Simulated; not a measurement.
## KCl with a Cl vacancy — gradients around a point defect

Defect: a Cl vacancy, cell charge +1, 31 atoms; a supercell of KCl (CsCl type, Pm-3m) built from a Materials Project structure (computed, not necessarily an observed phase), with all atoms left at the host's positions.

Space group Fm-3m (No. 225); a = 15.3568 Å.

| site | Wyckoff | site symmetry | x | y | z |
| --- | --- | --- | --- | --- | --- |
| K1 | 32f | .3m | 0.3750 | 0.8750 | 0.8750 |
| K6 | 32f | .3m | 0.6250 | 0.1250 | 0.3750 |
| Cl17 | 24d | m.mm | 0.5000 | 0.2500 | 0.2500 |
| Cl20 | 8c | -43m | 0.7500 | 0.2500 | 0.2500 |
| Cl23 | 24e | 4m.m | 0.7500 | 0.5000 | 0.5000 |
| Cl27 | 4a | m-3m | 0.0000 | 0.5000 | 0.5000 |

One atom of each set is listed; the run and its k-mesh use a cell of 31 atoms with edges of 10.86, 10.86, 10.86 Å.

The vacancy sits at fractional position (0.5000, 0.0000, 0.0000).

Level of theory: DFT, PBE, plane waves and PAW, scalar-relativistic, 420 eV cutoff, Γ-centred 2×2×2 k-points, Fermi–Dirac smearing 0.01 eV, cell charge +1.

C_Q = eQV_zz/h, which is 24.18 MHz for Q = 1 b and V_zz = 10²¹ V/m²; η = (V_xx − V_yy)/V_zz.

Moments used: Q(39K) = 60.30 mb; Q(35Cl) = -81.12 mb.

(1) List the sites by distance from the defect with their parameters.

## Answers

(1) The run is not spin-polarised.

```csv
site,atoms alike,distance (Å),V_zz (10²¹ V/m²),η,C_Q (MHz)
K1,8,3.32,1.67,0.00,2.44
Cl23,6,3.84,2.51,0.00,-4.92
Cl17,6,5.43,0.62,0.07,-1.21
K6,8,6.37,-0.11,0.00,-0.162
Cl20,2,6.65,0.00,–,0
Cl27,1,7.68,0.00,–,0
```

In the pure host every site is cubic and has no gradient, so all of these come from the defect and its images.

The defect repeats with the cell of 31 atoms, so it feels its images. Cl17, K6, Cl20 and Cl27 lie about as near to a second image as to the first, so V_zz and η there (zeros too) aren't those beside a lone defect. A uniform background compensates the cell's charge. The neighbours have not yet relaxed around the defect (largest force 0.49 eV/Å), and relaxing can change the values around it severalfold.

Timing: the run behind this (31 atoms in its input) took 46 s (wall time) on one thread of Arm Neoverse V1. Launch command: `dft run input.yaml --threads 1 --pin off --max-ram 3072MiB --backend cpu --events-out ev --progress --plain --runs-dir out`. The machine was shared, so the time is rough. The program was a development build.
